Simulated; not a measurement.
Crystal: Sn2Pt.

```xyz
3
Lattice="0.0000 3.2125 3.2125 3.2125 0.0000 3.2125 3.2125 3.2125 0.0000" Properties=species:S:1:pos:R:3 pbc="T T T"
Pt    0.0000    0.0000    0.0000
Sn    4.8187    4.8187    4.8187
Sn    1.6062    1.6062    1.6062
```

- Program: an electronic-structure code
- Task: relaxation of cell and atoms
- Functional: r2SCAN
- Potentials or basis: built-in PAW
- Cutoff: 500 eV (not typed: the program's choice for these potentials)
- k mesh: 7 × 7 × 7
- Occupations: fermi-dirac, width 0.05 eV
- Spin: no spin polarisation

At the start: volume 22.10 Å³/atom.

Problem. Where does the relaxation end?

Solution. It ends after 4 steps and the volume is 22.72 Å³/atom (+2.8 %); space group Fm-3m (No. 225, to 0.05 Å).

The path:
```csv
step,energy change (eV),largest force (eV/Å),volume (Å³)
1,0.0000,0.0000,66.31
2,-0.0178,0.0000,68.35
3,-0.0180,0.0000,68.17
4,-0.0183,0.0000,68.17
```

Final structure:
```cif
data_structure
_symmetry_space_group_name_H-M 'P 1'
_symmetry_Int_Tables_number 1
_cell_length_a 4.5854
_cell_length_b 4.5854
_cell_length_c 4.5854
_cell_angle_alpha 60.000
_cell_angle_beta 60.000
_cell_angle_gamma 60.000
_cell_volume 68.17
loop_
_atom_site_label
_atom_site_type_symbol
_atom_site_fract_x
_atom_site_fract_y
_atom_site_fract_z
_atom_site_occupancy
Pt1 Pt 0.00000 0.00000 0.00000 1
Sn1 Sn 0.75000 0.75000 0.75000 1
Sn2 Sn 0.25000 0.25000 0.25000 1
```

Caveat: the plane-wave basis is chosen anew once the cell has moved, so the energies of steps on either side of that aren't comparable; the PAW data sets come from PBE, with cores solved anew for the run's functional, which leaves a small shift of forces and pressure.

Run time: the r2SCAN cell relaxation behind this (3 atoms in its input) took 19 s on 2 threads of Arm Neoverse V2, with a peak memory of 0.57 GiB. Launch command: `dft run input.yaml --threads 2 --pin off --max-ram 5632MiB --backend cpu --events-out ev --progress --plain --runs-dir out`. The host was shared with other jobs. The program was a development build.
